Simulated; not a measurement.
**Strain and the gap of TlI (Pm-3m)**

A 2-atom cell of TlI started from a crystallographic database, relaxed with r2SCAN+rVV10 in a plane-wave code. It is cubic, Pm-3m (No. 221); conventional cell a = 4.186 Å, 36.69 Å³ an atom. Tl has 8 I at 3.63 Å; I has 8 Tl at 3.63 Å.

The axes x, y and z are those of this cell:
```yaml
crystal:
  lattice:
    - [4.18642, 0.00000, 0.00000]
    - [0.00000, 4.18642, 0.00000]
    - [0.00000, 0.00000, 4.18642]
  atoms:
    - { symbol: Tl, position: [0.00000, 0.00000, 0.00000] }
    - { symbol: I, position: [0.50000, 0.50000, 0.50000] }
```

Unstrained: The r2SCAN gap is indirect, 1.929 eV (Γ–R (0.34 of the way from Γ) to R), below the direct gap of 2.397 eV at X. The HSE06 gap is indirect, 2.208 eV (X to R), below the direct gap of 2.572 eV at X. Meshes: r2SCAN 6×6×6, HSE06 4×4×4. Strains are changes of length per length. After each strain the atoms were relaxed again with r2SCAN+rVV10 within the symmetry that the strain leaves, so tilts or polar shifts that break it weren't tested; points keep the names that they have in the unstrained zone. The values are computed, spin-unpolarised, and not measurements.

Changes of the least gap in eV (an overlap counts as a negative gap):
```json
{"strain": "isotropic +1.17 % on every length", "volume change (%)": "+3.6", "space group": "Pm-3m", "r2SCAN": "+0.121", "HSE06": "+0.142", "G0W0@PBE (mesh)": "+0.19"}
{"strain": "uniaxial +3.79 % along y", "volume change (%)": "+3.8", "space group": "P4/mmm", "r2SCAN": "+0.063", "HSE06": "+0.020", "G0W0@PBE (mesh)": "+0.04"}
{"strain": "uniaxial -0.38 % along z", "volume change (%)": "-0.4", "space group": "P4/mmm", "r2SCAN": "-0.026", "HSE06": "-0.039", "G0W0@PBE (mesh)": "-0.04"}
{"strain": "epitaxial +2.91 % in the xy plane, free normal strain -1.77 %", "volume change (%)": "+4.0", "space group": "P4/mmm", "r2SCAN": "-0.019", "HSE06": "-0.014", "G0W0@PBE (mesh)": "-0.06"}
```
Unstrained, G0W0@PBE with 306 empty bands, a screening cutoff of 150 eV and a 4×4×4 mesh gives 2.51 eV on its mesh; the band count follows the volume. The G0W0 figures hold for the stated bands, cutoff and mesh and aren't extrapolated.

Isotropic +1.17 % on every length. HSE06: the gap goes from 2.208 to 2.350 eV (+0.142 eV); the edges go from X → R to (0.169, 0.172, 0.172) → R.

Uniaxial +3.79 % along y, other directions held. HSE06: the gap goes from 2.208 to 2.228 eV (+0.020 eV).

Uniaxial -0.38 % along z, other directions held. HSE06: the gap goes from 2.208 to 2.169 eV (-0.039 eV).

Epitaxial +2.91 % in the xy plane, free normal strain -1.77 %. HSE06: the gap goes from 2.208 to 2.194 eV (-0.014 eV).

Spin-orbit coupling is left out; in compounds of Pb, Bi, Tl or Hg it can lower a gap by up to about 1 eV, split its edges or invert the bands.

Where an edge lies off the special points, it is a point of the mesh or the k point where a search put PBE's edge or least direct gap, reused for the other functionals, whose own edges may lie a little apart.

Coordinates of k points refer to the reciprocal vectors of the primitive cell of the runs.

The meshes of the hybrids are coarse, so their gaps aren't converged to the digits shown.

With a shallow d shell on the cation, G0W0 converges slowly in bands and cutoff, so these values are in doubt.

Cost: 15 timed runs behind this (inputs of 2 atoms) took 1.8 s to 2 min of wall time each (median 22 s), on 4 threads of Arm Neoverse V1. For example: r2SCAN single point (5 runs), 1.8 to 3 s each; HSE06 single point (5 runs), 20 to 24 s each. Launch command: `dft run input.yaml --threads 4 --pin off --max-ram 4608MiB --backend cpu --events-out ev --progress --plain --runs-dir out`. The times give a sense of scale, and aren't a controlled comparison. The hosts were shared, so the times are rough. The program was a development build.
